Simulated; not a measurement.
**LuGePd: what a change of crystal.symmetry does**

All numbers are calculated (PBEsol, no spin polarisation, no spin-orbit coupling; PAW set soft_2, 420 eV, k-mesh 6×6×6), not measured. These are the settings of the reference run.

Cell:

```yaml
crystal:
  lattice:
    - [5.77018, 0.00000, 0.16884]
    - [0.00000, 5.44982, 0.00000]
    - [-3.26357, 0.00000, 6.87800]
  atoms:
    - { symbol: Lu, position: [0.79337, 0.86277, 0.12248] }
    - { symbol: Lu, position: [0.20663, 0.36277, 0.37752] }
    - { symbol: Lu, position: [0.20663, 0.13723, 0.87752] }
    - { symbol: Lu, position: [0.79337, 0.63723, 0.62248] }
    - { symbol: Ge, position: [0.18589, 0.85528, 0.51275] }
    - { symbol: Ge, position: [0.81411, 0.35528, 0.98725] }
    - { symbol: Ge, position: [0.81411, 0.14472, 0.48725] }
    - { symbol: Ge, position: [0.18589, 0.64472, 0.01275] }
    - { symbol: Pd, position: [0.41488, 0.90645, 0.28983] }
    - { symbol: Pd, position: [0.58512, 0.40645, 0.21017] }
    - { symbol: Pd, position: [0.58512, 0.09355, 0.71017] }
    - { symbol: Pd, position: [0.41488, 0.59355, 0.78983] }
```

The reference run of this cell is solved again as a single point with these keys changed:

| key | reference run | changed run |
| --- | --- | --- |
| crystal.symmetry | not typed | {detect: false} |

How does the changed run end?



| quantity | reference run | changed run |
| --- | --- | --- |
| energy, changed less reference (meV an atom) | 0 | 0.0 |
| pressure (GPa) | -0.1 | -0.1 |
| largest force (eV/Å) | 0.01 | 0.01 |
| gap on the mesh (eV) | 0.00 | 0.00 |

The results hardly move, so this setting matters little here, or the typed value is the one that the program takes anyway. It took 10 iterations from the trained starting density.

Caveats: a single point, atoms not relaxed again.

Of two timed runs behind this (inputs of 12 atoms), the shorter needed 64 s of wall time and the longer 3.1 min, on 8 threads of Arm Neoverse V2. For example: PBEsol cell relaxation, 3.1 min. Launch command: `dft run input.yaml --threads 8 --pin off --max-ram 14336MiB --backend cpu --events-out ev --progress --plain --runs-dir out`. The hosts were shared, so the times are rough. The program was a development build.
